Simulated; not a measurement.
Working through a charge-density difference against the sublattices of BaAs2Pd2, space group I4/mmm

Computed with an electronic-structure code, Python API.

Typed at the interpreter:
```pycon
>>> import dft as az
>>> import numpy as np
>>> SMEARING = 'methfessel_paxton'
>>> SMEARING_WIDTH = 0.15
>>> XC = 'pbesol'
>>> CUTOFF = 460
>>> KGRID = (7, 7, 7)
>>> vectors0 = np.array([
...     [-2.26551, 2.26551, 5.34806],
...     [2.26551, -2.26551, 5.34806],
...     [2.26551, 2.26551, -5.34806],
... ])
>>> sites = [
...     ('Ba', (0.0, 0.0, 0.0)),
...     ('As', (0.63193, 0.63193, 0.0)),
...     ('As', (0.36807, 0.36807, 0.0)),
...     ('Pd', (0.25, 0.75, 0.5)),
...     ('Pd', (0.75, 0.25, 0.5)),
... ]
>>> def crystal_on(cell):
...     crystal = az.Crystal(lattice=az.Lattice.of(cell))
...     for symbol, position in sites:
...         crystal = crystal.atom(symbol, position)
...     return crystal
...
>>> def solve(crystal):
...     return (
...         crystal.calculation()
...         .occupations(SMEARING, width=SMEARING_WIDTH)
...         .functional(XC)
...         .basis(CUTOFF, grid_basis='typed')
...         .kpoints(*KGRID)
...         .density()
...         .run(threads=1)
...     )
...
>>> whole = solve(crystal_on(vectors0))
>>> difference = whole.density().channels[0].density_e_per_ang3.copy()
>>> binding = whole.report['free_energy_ev']
>>> for element in ['Ba', 'As', 'Pd']:
...     part = az.Crystal(lattice=az.Lattice.of(vectors0))
...     for symbol, position in sites:
...         if symbol == element:
...             part = part.atom(symbol, position)
...     alone = solve(part)
...     difference -= alone.density().channels[0].density_e_per_ang3
...     binding -= alone.report['free_energy_ev']
...     print(f'{element} sublattice: {alone.report["n_electrons"]:g} electrons, {alone.report["n_iterations"]} iterations')
...
Ba sublattice: 10 electrons, 7 iterations
As sublattice: 30 electrons, 7 iterations
Pd sublattice: 36 electrons, 8 iterations
>>> voxel = abs(np.linalg.det(vectors0)) / difference.size
>>> print(f'energy of the crystal less its unpolarised sublattices: {binding / len(sites):.4f} eV/atom')
energy of the crystal less its unpolarised sublattices: -3.0068 eV/atom
>>> print(f'net charge of the difference {difference.sum() * voxel:.5f} e, charge rearranged {0.5 * np.abs(difference).sum() * voxel:.3f} e')
net charge of the difference 0.00000 e, charge rearranged 1.044 e
>>> print(f'extremes {difference.min():.4f} and {difference.max():.4f} e/A^3')
extremes -0.2724 and 0.2992 e/A^3
>>> for (symbol, position) in sites:
...     index = tuple(int(round(p * n)) % n for p, n in zip(position, difference.shape))
...     print(f'  change of the pseudo-density at the grid point nearest {symbol}: {difference[index]:+.4f} e/A^3')
...
  change of the pseudo-density at the grid point nearest Ba: -0.0044 e/A^3
  change of the pseudo-density at the grid point nearest As: +0.0223 e/A^3
  change of the pseudo-density at the grid point nearest As: +0.0223 e/A^3
  change of the pseudo-density at the grid point nearest Pd: +0.0128 e/A^3
  change of the pseudo-density at the grid point nearest Pd: +0.0128 e/A^3
```

Notes:
- For a metal this k-point mesh is coarse: on a finer one energies can move by several to tens of meV an atom and pressures by half a GPa or more, differences at one mesh by less.
- Grid values close to the nuclei reflect the PAW or pseudopotential construction, not the all-electron fields.
- This cell is a computed structure, which may not be the phase found in nature.
- Charge moved counts every rearrangement, bonding and polarisation too, and is no transfer between atoms; the bare sublattices are artificial references. Values near the nuclei depend on the potentials.
- Run time: 42 s on 1 thread of Arm Neoverse N1, on a shared host, peak memory 0.61 GiB.
